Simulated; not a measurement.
**SrTiO₃ on a mismatched substrate**

Level of theory: DFT PBE+U, scalar-relativistic, plane waves, PAW. Run with 420 eV cutoff, 8×8×8 k-mesh, Gaussian smearing of 0.02 eV, no spin polarisation, U_eff Ti 4.0 eV on d shells.

Starting point, cell and atoms relaxed:

```yaml
crystal:
  lattice:
    - [3.94713, 0.00000, 0.00000]
    - [0.00000, 3.94713, 0.00000]
    - [0.00000, 0.00000, 3.94713]
  atoms:
    - { symbol: Sr, position: [0.00000, 0.00000, 0.00000] }
    - { symbol: Ti, position: [0.50000, 0.50000, 0.50000] }
    - { symbol: O, position: [0.50000, 0.00000, 0.50000] }
    - { symbol: O, position: [0.50000, 0.50000, 0.00000] }
    - { symbol: O, position: [0.00000, 0.50000, 0.50000] }
```

The a-b plane is strained alike in both directions, as on a substrate, while c and the atoms relax within the symmetry that the strain leaves. Stress is positive in compression; energies are free energies at the smearing used, per atom.

| strain (%) | c (Å) | σ in plane (GPa) | ΔE (meV/atom) |
| --- | --- | --- | --- |
| -4.5 | 4.0776 | 19.94 | 62.61 |
| -3.0 | 4.0306 | 12.17 | 26.32 |
| -1.5 | 3.9869 | 5.60 | 6.23 |
| +0.0 | 3.9471 | 0.01 | 0.00 |
| +1.5 | 3.9114 | -4.76 | 5.61 |
| +3.0 | 3.8787 | -8.81 | 21.50 |
| +4.5 | 3.8498 | -12.28 | 46.26 |

Task: Get the biaxial modulus twice, from the stresses and from the energies of the innermost pair.

Result: From stress: M = −Δσ/Δε = (5.60 − (-4.76)) / 0.030 = 345 GPa. Two in-plane directions each store σε/2, so the energy density is Mε²: M = (mean ΔE)/(V ε²) = 5.92 meV / (12.299 Å³ × 0.015²) × 0.16022 GPa Å³/meV = 343 GPa. The two agree.

Task: How well does Mε², with M from the stresses, predict the outermost points?

Result: 53.7 meV predicted against 62.6 computed at -4.5 %; 53.7 meV predicted against 46.3 computed at +4.5 %. Compression costs more than stretching, the usual sign of bonds that stiffen as they shorten.

Task: How does c respond, and up to what thickness can a film with 1 % or 2 % misfit stay coherent on a thick substrate?

Result: c answers with ε_c = −0.64 ε. In an isotropic solid that ratio is 2ν/(1 − ν), so ν = r/(2 + r) = 0.24. A film of thickness h stores Mε²h per area, 34.5 mJ/m² per nm at 1 %. The Matthews–Blakeslee balance for pure edge misfit dislocations, h = b/(8πf(1 + ν)) × (ln(h/b) + 1), with b taken as the in-plane vector a = 3.95 Å, solved by iteration, gives 4.3 nm at f = 1 % and 1.5 nm at 2 %. This is an isotropic estimate in which the moduli cancel; the real Burgers vector, glide system, anisotropy and slow kinetics can shift it by a factor of a few, mostly upward.

Symmetry holds off the tilts and polar distortions that many cubic perovskites undergo.

Cost: 14 of the runs behind this (inputs of 5 atoms) took 5.1 to 58 s of wall time each (median 17 s), on one thread of Arm Neoverse V2. Among them: PBE+U single point, 5.1 s; PBE+U cell relaxation (6 runs), 28 to 58 s each. Launch command: `dft run input.yaml --threads 1 --pin off --max-ram 2560MiB --backend cpu --events-out ev --progress --plain --runs-dir out`. The times give a sense of scale, and aren't a controlled comparison. The hosts were shared with other jobs. The program was a development build.
